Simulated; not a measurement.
Runs of the program on Sb. Symmetry: Pm-3m, No. 221, cubic system. Conventional cell: a = 3.160 Å, b = 3.160 Å, c = 3.160 Å, α = 90.00°, β = 90.00°, γ = 90.00°. Sb (site symmetry m-3m) has 6 Sb at 3.16 Å as nearest neighbours. This isn't the form of Sb at room conditions, which is rhombohedral.

```csv
task,level,potentials or basis,k mesh,cutoff (eV),smearing,phonons,basis error allowed,mesh quality,gap on the mesh (eV),pressure (GPa)
band structure,r2SCAN,"all-electron LAPW, scalar-relativistic",8 × 8 × 8,184,fermi-dirac 0.05 eV,-,0.001 eV/atom,not flagged,-,-3.3
single point,PBE0,all-electron PAW datasets made for the crystal,6 × 6 × 6,270,fermi-dirac 0.05 eV,-,-,coarse,none,-
single point,PBEsol,"all-electron LAPW, scalar-relativistic",5 × 5 × 5,184,fermi-dirac 0.03 eV,-,0.001 eV/atom,coarse,none,-4.8
band structure,PBEsol,"all-electron LAPW, scalar-relativistic",8 × 8 × 8,184,fermi-dirac 0.05 eV,-,0.001 eV/atom,not flagged,-,(a)
phonons,PBEsol,all-electron PAW datasets made for the crystal,8 × 8 × 8,270,fermi-dirac 0.05 eV,method dfpt,-,not flagged,none,-
```

Alike in all rows: no spin polarisation; cell as given.

**Question.** Fill in the values left out.

**Answer.** (a) -4.7.

Caveats: some runs use coarse meshes; the k mesh is thin for a metal, which can move the energy by tens of meV per atom (some runs); the program warned that the printed levels may be off, so bands, gaps and densities of states are rough (some runs); a metal's response needs a denser mesh (some runs).

A k mesh can miss the band edges, and the runs leave out spin-orbit coupling on Sb.

A gap of «none» marks a metal or a gap under the smearing width.

Not every run made on this cell is shown here.

Wall time of the runs: PBEsol single point, 1.2 s on one thread; PBEsol band structure, 3.7 s on one thread; r2SCAN band structure, 6.5 s on one thread; PBEsol phonon run, 11 s on one thread; PBE0 single point, 19 s on 2 threads. They ran on various Arm Neoverse and Intel Xeon processors. Launch command of the longest: `dft run input.yaml --threads 2 --pin off --max-ram 8192MiB --backend cpu --events-out ev --progress --plain --runs-dir out`. This isn't a like-for-like benchmark. The hosts were shared, so the times are rough. The program was a development build.
